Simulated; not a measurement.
**What a change of settings does to a run on La3In**

The cell is COD entry 1538828, as deposited and not checked against the literature; nothing was relaxed.

First run: DFT, PBE, all-electron LAPW, scalar-relativistic.

Command: `dft run input.yaml --threads 1 --pin off --max-ram 4096MiB --backend cpu --events-out ev --progress --plain --runs-dir out` The run took 66 s on 1 thread of Arm Neoverse V1, on a shared host, peak memory 0.4 GiB.

```yaml
crystal:
  lattice:
    - [5.0854, 0.0, 0.0]
    - [0.0, 5.0854, 0.0]
    - [0.0, 0.0, 5.0854]
  atoms:
    - { symbol: La, position: [0.0, 0.5, 0.5] }
    - { symbol: La, position: [0.5, 0.0, 0.5] }
    - { symbol: La, position: [0.5, 0.5, 0.0] }
    - { symbol: In, position: [0.0, 0.0, 0.0] }
kpoints:
  mp_grid: { grid: [7, 7, 7] }
  band_path:
    path:
      - [0.0, 0.0, 0.0]
      - [0.0, 0.5, 0.0]
      - [0.5, 0.5, 0.0]
      - [0.0, 0.0, 0.0]
      - [0.5, 0.5, 0.5]
      - [0.0, 0.5, 0.0]
      - [0.5, 0.5, 0.5]
      - [0.5, 0.5, 0.0]
    npoints: 14
scf:
  occupations: { method: fermi_dirac, width: 0.05 }
hamiltonian:
  xc: pbe
  pseudopotentials: { kind: all_electron, lapw: { basis_error: 0.001 } }
output:
  forces: true
  stress: true
  eigenvalues: true
  populations: true
  dos: { projected: true, de: 0.2, e_range: [-14, 8] }
```

Result: converged; pressure -0.13 GPa; no gap on the k mesh; 11 SCF iterations.

Spin–orbit coupling is left out, though it moves levels of the heavy atoms by tenths of an eV or more.

The input is then changed:

```diff
@@ -24,7 +24,9 @@
 scf:
   occupations: { method: fermi_dirac, width: 0.05 }
+  mixing: { preconditioner: kerker }
 hamiltonian:
   xc: pbe
   pseudopotentials: { kind: all_electron, lapw: { basis_error: 0.001 } }
+  hubbard: { sites: [{ species: La, l: f, u_eff: 8.0 }], double_counting: fll }
 output:
   forces: true
@@ -32,4 +34,3 @@
   eigenvalues: true
   populations: true
-  dos: { projected: true, de: 0.2, e_range: [-14, 8] }
```

(1) Predict the outcome of the changed run.

## Answers

(1) It converged; pressure 1.65 GPa; no gap on the k mesh; 11 SCF iterations.
